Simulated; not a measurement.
**InClO: where the heat goes in a short trajectory**

All numbers below come from DFT PBE+D3(BJ), scalar-relativistic, plane waves, PAW. The runs took a 420 eV cutoff, a shifted (0.5, 0.0, 0.0 steps) 2×1×1 mesh and Fermi–Dirac smearing (0.069 eV). The mesh is coarse. No spin polarisation.

18 atoms start on the lattice sites below (V = 374.2 Å³, 1.02 times the source cell's; static pressure -0.52 GPa, largest force component 0.09 eV/Å) with velocities drawn for 800 K; Langevin thermostat aiming at the same temperature, fixed cell, 81 steps of 2 fs.

```xyz
18
Lattice="-3.5715 -4.1272 0.0000 7.1430 -4.1272 0.0000 0.0000 0.0000 8.4614" Properties=species:S:1:pos:R:3 pbc="T T T"
In    0.0000   -4.1272    1.0026
In    0.0000    0.0000    1.0026
In    3.5715   -4.1272    1.0026
In    1.7858   -2.0636    7.4589
In   -1.7858   -2.0636    7.4589
In    1.7858   -6.1907    7.4589
Cl    0.0000   -2.0636    5.6447
Cl    3.5715   -6.1907    5.6447
Cl    3.5715   -2.0636    5.6447
Cl    1.7858   -4.1272    2.8167
Cl   -1.7858   -4.1272    2.8167
Cl    5.3573   -4.1272    2.8167
O     1.7858   -4.1272    8.0846
O    -1.7858   -4.1272    8.0846
O     5.3573   -4.1272    8.0846
O     0.0000   -2.0636    0.3768
O     3.5715   -6.1907    0.3768
O     3.5715   -2.0636    0.3768
```

| t (fs) | T (K) | kinetic energy (meV/atom) | potential energy over the first frame (meV/atom) | P with the kinetic part (GPa) |
| --- | --- | --- | --- | --- |
| 0.0 | 756 | 97.7 | 0.0 | -0.02 |
| 10.0 | 581 | 75.1 | 22.6 | 0.13 |
| 20.0 | 334 | 43.2 | 48.2 | 0.45 |
| 30.0 | 398 | 51.4 | 46.5 | 0.58 |
| 40.0 | 498 | 64.3 | 45.1 | 0.73 |
| 50.0 | 422 | 54.6 | 51.7 | 0.84 |
| 60.0 | 533 | 68.9 | 56.5 | 0.84 |
| 70.0 | 580 | 75.0 | 62.5 | 0.67 |
| 80.0 | 527 | 68.1 | 77.4 | 0.65 |
| 90.0 | 516 | 66.7 | 83.0 | 0.46 |
| 100.0 | 515 | 66.6 | 82.3 | -0.01 |
| 110.0 | 739 | 95.5 | 71.7 | -0.70 |
| 120.0 | 473 | 61.1 | 89.0 | -1.17 |
| 130.0 | 476 | 61.5 | 93.8 | -1.94 |
| 140.0 | 585 | 75.6 | 87.6 | -2.52 |
| 150.0 | 747 | 96.6 | 83.9 | -2.32 |
| 160.0 | 738 | 95.4 | 80.6 | -1.77 |

T counts 3N degrees of freedom. Means over every step of the second half, not only the rows shown: T = 583 K, kinetic energy 75.3 meV/atom, potential energy 83.9 meV/atom, P = -1.15 GPa.

Q: Does the potential energy follow equipartition for harmonic vibrations?

A: In a harmonic crystal each vibration holds as much potential as kinetic energy on average; T is counted on all 3N degrees of freedom here, and the thermostat also drives the centre of mass, which has no potential energy, so the share is (N − 1)/N of the kinetic energy, 71.1 meV/atom. The run has 83.9, a ratio of 1.18. That is near one, as for a crystal vibrating about its sites. So short a run gives a rough mean. T is still well under the temperature that the thermostat aims for.

Q: Split the rise of pressure into the kinetic part and the rest. Can a thermal Grüneisen parameter be estimated?

A: The program counts the kinetic part as N k_B T/V = 0.39 GPa. The pressure lies -0.63 GPa over the static one in all, so the forces add -1.01 GPa. For a harmonic mode with ω ∝ V^(−γ) and an amplitude that scales with the cell, the forces add (2γ − 2/3)U/V, which needs no equipartition; when U equals the kinetic energy K, this and the kinetic part 2K/(3V) sum to the Mie–Grüneisen γE_th/V. With U = N × 83.9 meV, γ = 1/3 + V ΔP_forces/(2U) = -0.45, for harmonic vibrations a mean over the modes weighted by their potential energy, for uniform scaling of the cell (in a layered or otherwise anisotropic crystal this differs from γ under hydrostatic pressure). Most solids fall between 1 and 3, and tetrahedral, framework and layered ones often lower; anharmonic motion and pressure swings in a cell of 18 atoms make this value uncertain by tenths or more. The mean pressure differs by 1.9 GPa between the two halves of this window, worth 1.5 in γ, so slow motion isn't averaged out and the value is a rough guess.

Wall time of the runs with 18 atoms in the input: PBE+D3(BJ) single point, 1.3 s; PBE+D3(BJ) dynamics run, 78 s. They ran on 4 threads (processor not recorded). Launch command: `dft run input.yaml --threads 4 --pin off --max-ram 5120MiB --backend cpu --events-out ev --progress --plain --runs-dir out`. The times give a sense of scale, and aren't a controlled comparison. The program was a development build.
